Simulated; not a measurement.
**NiI2 under changes of volume**

One of the cells (28.618 Å³/atom); the others are scaled copies at fixed shape and fractional positions:

```
I Ni
1.0
     1.94600    1.12352    6.54467
    -1.94600    1.12352    6.54467
     0.00000   -2.24705    6.54467
I Ni
2 1
Direct
  0.75000 0.75000 0.75000
  0.25000 0.25000 0.25000
  0.00000 0.00000 0.00000
```

| Item | Value |
| --- | --- |
| Program | unnamed code |
| Functional | PBEsol |
| Potentials or basis | built-in PAW |
| Cutoff | 420 eV (not typed: the program's choice for these potentials) |
| k mesh | 8 × 8 × 8 |
| Occupations | fermi-dirac, width 0.05 eV |
| Spin | collinear spin, ferromagnetic start |
| Starting moments | [0.0, 0.0, 1.0] μB |

```tsv
volume (Å³/atom)	energy over the lowest point (meV/atom)	pressure (GPa)	moment (μB per cell)	largest force (eV/Å)
26.901	0.00	-1.3	1.80	0.791
27.473	5.68	-2.1	1.85	0.877
28.046	14.12	-2.8	1.89	0.955
28.618	25.08	-3.5	1.91	1.026
29.191	?	?	?	?
29.763	53.43	-4.6	1.95	1.149
30.335	70.37	-5.0	1.96	1.202
```

Question: What does the run at 29.191 Å³/atom give?

Answer: Energy over the lowest point 38.26 meV/atom; pressure -4.0 GPa; moment 1.93 μB per cell; largest force 1.091 eV/Å.

Worked out: A Birch-Murnaghan fit of order 3 (a polynomial in V^(-2/3)) to the other rows has its minimum at 26.19 Å³/atom, just outside them, with B0 = V·E''(V) = 46 GPa and B' = 4.1 at fixed shape and positions, which overstates the stiffness. It gives 38.27 meV/atom at 29.191 Å³/atom, against the run's 38.26, and -dE/dV = -4.0 GPa, against -4.0. A parabola through the other rows of the moment, of slope 0.032 μB per Å³/atom there, gives 1.94 μB, against the run's 1.93.

Energies are extrapolated to zero smearing.

Caveats: the PAW data sets come from PBE, with cores solved anew for the run's functional, which leaves a small shift of forces and pressure; forces of over 1 eV/Å show positions far from the minimum, so gaps and moduli don't describe the material at rest (some runs).

Timing: 7 timed runs behind this (PBEsol single point; inputs of 3 atoms) took 20 to 31 s of wall time each (median 26 s), on one thread of Intel Xeon at 2.3 GHz. Launch command: `dft run input.yaml --threads 1 --pin off --max-ram 3584MiB --backend cpu --events-out ev --progress --plain --runs-dir out`. The hosts were shared, and the program was a development build.
